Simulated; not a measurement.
LuAs:

```
Lu As
1.0
     0.00000    2.83819    2.83819
     2.83819    0.00000    2.83819
     2.83819    2.83819    0.00000
Lu As
1 1
Direct
  0.50000 0.50000 0.50000
  0.00000 0.00000 0.00000
```

The cell is a database's computed one.

Base run:

* Program: an electronic-structure code
* Functional: r2SCAN
* Potentials or basis: all-electron LAPW, scalar-relativistic
* Cutoff: 244 eV
* Density cutoff: 977 eV
* Basis error allowed: 0.001 eV/atom
* k mesh: 8 × 8 × 8
* Occupations: fermi-dirac, width 0.05 eV
* Spin: no spin polarisation

Its results: pressure 0.0 GPa.

The run is repeated on the same cell with these changes: functional from r2SCAN to LDA. What comes out?

Pressure -5.5 GPa.

Not every run made on this cell is shown here.

Wall times with 2 atoms in the input: LDA band structure, 18 s; r2SCAN band structure, 22 s. They ran on one thread of Arm Neoverse V2. This isn't a like-for-like benchmark. The hosts were shared, and the program was a development build.
